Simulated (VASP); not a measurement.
Here is a VASP 6.6.1 calculation.

Contents of INCAR:

```
PREC     = Accurate       # precision mode
ENCUT    = 520            # plane-wave cutoff, eV
EDIFF    = 1E-6           # SCF threshold, eV
ISMEAR   = 0              # smearing method
SIGMA    = 0.1            # smearing width, eV
LREAL    = False          # projectors in reciprocal space
LASPH    = True           # aspherical terms in the spheres
NELM     = 100            # most SCF steps
ALGO     = Fast           # electronic algorithm
ISIF     = 2              # what is computed and relaxed
LWAVE    = False          # write WAVECAR
LCHARG   = True           # write CHGCAR
GGA      = PE             # functional
LELF     = True           # ELF
LVHAR    = True         
NBANDS   = 36             # bands
```

KPOINTS

```
regular mesh
0
Gamma
  8 8 8
```

The input POSCAR:

```
AlPt
1.0
    4.9162693466      0.0000000000      0.0000000000
    0.0000000000      4.9162693466      0.0000000000
    0.0000000000      0.0000000000      4.9162693466
Al Pt
4 4
Direct
    0.8440377096      0.8440377096      0.8440377096
    0.6559622904      0.1559622904      0.3440377096
    0.3440377096      0.6559622904      0.1559622904
    0.1559622904      0.3440377096      0.6559622904
    0.1548771014      0.1548771014      0.1548771014
    0.3451228986      0.8451228986      0.6548771014
    0.6548771014      0.3451228986      0.8451228986
    0.8451228986      0.6548771014      0.3451228986
```

Potentials or basis: VASP PAW PBE potentials, release 64 (Al, Pt).

The run is started by

```console
$ cat potpaw_PBE.64/Al/POTCAR potpaw_PBE.64/Pt/POTCAR > POTCAR
$ mpirun -np 1 vasp_std > vasp.out
```

**Question.** Estimate the band gap on the k mesh.

**Answer.** None (metal or under the smearing width).

**Question.** Estimate the pressure.

**Answer.** -0.2 GPa.

Forces on the atoms (eV/Å):
```
Al   0.000  0.000  0.000
Al   0.000  0.000  0.000
Al   0.000  0.000  0.000
Al   0.000  0.000  0.000
Pt  -0.002 -0.002 -0.002
Pt   0.002  0.002 -0.002
Pt  -0.002  0.002  0.002
Pt   0.002 -0.002  0.002
```

Spin-orbit coupling is left out, which matters for the levels of Pt.

Cost: the PBE single point behind this (8 atoms in its input) took 72 s (wall time) on one MPI rank of Intel Xeon 6975P-C (Granite Rapids). The host was shared with other jobs.
